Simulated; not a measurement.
# NaCrO₂, space group R-3m: a conversion between chain and input file

Program: the program's Python interface.

Typed at the interpreter:
```pycon
>>> import dft as az
>>> FILLING = "fermi_dirac"
>>> lattice = az.Lattice.of(
...     (1.495402, 0.863371, 5.25411),
...     (-1.495402, 0.863371, 5.25411),
...     (0.0, -1.726742, 5.25411),
... )
>>> sites = [
...     ("Na", (0.5, 0.5, 0.5)),
...     ("Cr", (0.0, 0.0, 0.0)),
...     ("O", (0.267196, 0.267196, 0.267196)),
...     ("O", (0.732804, 0.732804, 0.732804)),
... ]
>>> crystal = az.Crystal(lattice=lattice)
>>> for symbol, position in sites:
...     crystal = crystal.atom(symbol, position)
...
>>> crystal = crystal.moments(Cr=3.9)
>>> calculation = (
...     crystal.calculation()
...     .functional(az.Functional.LDA)
...     .pseudopotentials("paw")
...     .kpoints(10)
...     .occupations(FILLING)
...     .spin("collinear")
...     .phonons("fd", supercell=2, temperatures=(0, 800, 100))
... )
>>> text = calculation.to_yaml()
>>> print(text)
crystal:
  lattice:
    - [1.495402, 0.863371, 5.25411]
    - [-1.495402, 0.863371, 5.25411]
    - [0.0, -1.726742, 5.25411]
  atoms:
    - { symbol: Na, position: [0.5, 0.5, 0.5] }
    - { symbol: Cr, position: [0.0, 0.0, 0.0] }
    - { symbol: O, position: [0.267196, 0.267196, 0.267196] }
    - { symbol: O, position: [0.732804, 0.732804, 0.732804] }
kpoints:
  mp_grid:
    grid: [10, 10, 10]
hamiltonian:
  xc: lda
  pseudopotentials:
    kind: paw
magnetization:
  spin_polarized: true
  per_species:
    Cr: 3.9
scf:
  occupations:
    method: fermi_dirac
phonons:
  method: fd
  supercell: [2, 2, 2]
  temperatures:
    t_min: 0.0
    t_max: 800.0
    t_step: 100.0
>>> print("sections:", sorted(calculation.input().to_dict()))
sections: ['crystal', 'hamiltonian', 'kpoints', 'magnetization', 'phonons', 'scf']
```

The input is only written out: it wasn't run, and its settings aren't tested. The structure comes from a database and needn't be a stable phase.

The run behind this (4 atoms in its input) needed 0.4 s of wall time on one thread of Arm Neoverse V1. The host was shared, and the program was a development build.
